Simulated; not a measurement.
**CaPb3: a hydrostatic pressure series**

One table from this session's results is given with a row withheld; the runs are named, their logs left out.

Computed with an electronic-structure code (DFT r2SCAN, scalar-relativistic, plane waves, PAW, unless a step's input says otherwise).

## The starting structure

It takes space group Pm-3m (No. 221, cubic). Conventional cell: a = 4.891 Å, b = 4.891 Å, c = 4.891 Å, α = 90.00°, β = 90.00°, γ = 90.00°. Ca (site symmetry m-3m) has 12 Pb at 3.46 Å in its first shell of neighbours. Around Pb (site symmetry 4/mmm) lie 4 Ca at 3.46 Å and 8 Pb at 3.46 Å.

Coordinates:

```
Ca Pb
1.0
     4.89100    0.00000    0.00000
     0.00000    4.89100    0.00000
     0.00000    0.00000    4.89100
Ca Pb
1 3
Direct
  0.00000 0.00000 0.00000
  0.00000 0.50000 0.50000
  0.50000 0.00000 0.50000
  0.50000 0.50000 0.00000
```

The structure comes from the Crystallography Open Database.

The first run:

(A quick probe on a coarse mesh, which set the mesh and smearing, is not shown.)

input.yaml reads:

```yaml
crystal:
  lattice:
    - [4.891, 0.0, 0.0]
    - [0.0, 4.891, 0.0]
    - [0.0, 0.0, 4.891]
  atoms:
    - { symbol: Ca, position: [0.0, 0.0, 0.0] }
    - { symbol: Pb, position: [0.0, 0.5, 0.5] }
    - { symbol: Pb, position: [0.5, 0.0, 0.5] }
    - { symbol: Pb, position: [0.5, 0.5, 0.0] }
basis:
  ecutwfc: 500
kpoints:
  mp_grid: { grid: [10, 10, 10] }
hamiltonian:
  xc: r2scan
scf:
  occupations: { method: gaussian, width: 0.1 }
output:
  forces: true
  stress: true
  eigenvalues: true
relax:
  adjacent_minimum: "off"
  f_tol: 0.005
  max_steps: 80
  cell: { stress_tol: 0.05 }
```

Launch:

```sh
$ dft run input.yaml --threads 1 --pin off --max-ram 2560MiB --backend cpu --events-out ev --progress --plain --runs-dir out
```

Among the steps run: The relaxation; -2 GPa; Relaxing at 2 GPa; 5 GPa; Target pressure 10 GPa; 20 GPa; Target pressure 40 GPa.

One of the session's tables, all rows but one given; the rest of the session is left out.

Lengths are those of the vectors of the cell that was run:

```
P (GPa)  V (Å³/atom)  a (Å)  b (Å)  c (Å)  ΔH (eV/atom)
     -2        31.23  4.999  4.999  4.999        -0.380
      0        29.66  4.914  4.914  4.914         0.000
      2        28.44  4.845  4.845  4.845         0.362
      5            ?      ?      ?      ?             ?
     10        25.21  4.655  4.655  4.655         1.694
     20        22.84  4.504  4.504  4.504         3.187
     40        20.12  4.318  4.318  4.318         5.852
```

Estimate the missing values for P (GPa) = 5.

Worked estimate for «V (Å³/atom)». A straight line through the neighbours (2, 28.44) and (10, 25.21) gives 28.44 + (25.21 − 28.44) × (5 − 2) / (10 − 2) = 27.23; a parabola fitted to 4 rows on both sides gives 27.12.

The run gave: V (Å³/atom): 26.99; a (Å): 4.762; b (Å): 4.762; c (Å): 4.762; ΔH (eV/atom): 0.880. In «V (Å³/atom)» the line misses by +0.24 and the parabola by +0.13.

ΔH is E + PV over the energy at zero pressure; a, b and c are the vectors of the computed cell. 

Cost: 8 timed runs behind this (inputs of 4 atoms) needed 6 s to 1.7 min of wall time each (median 86 s), on one thread of Intel Xeon Platinum 8259CL (Skylake/Cascade Lake). Among them: r2SCAN single point, 6 s; r2SCAN cell relaxation, 91 s. This isn't a like-for-like benchmark. The hosts were shared, and the program was a development build.
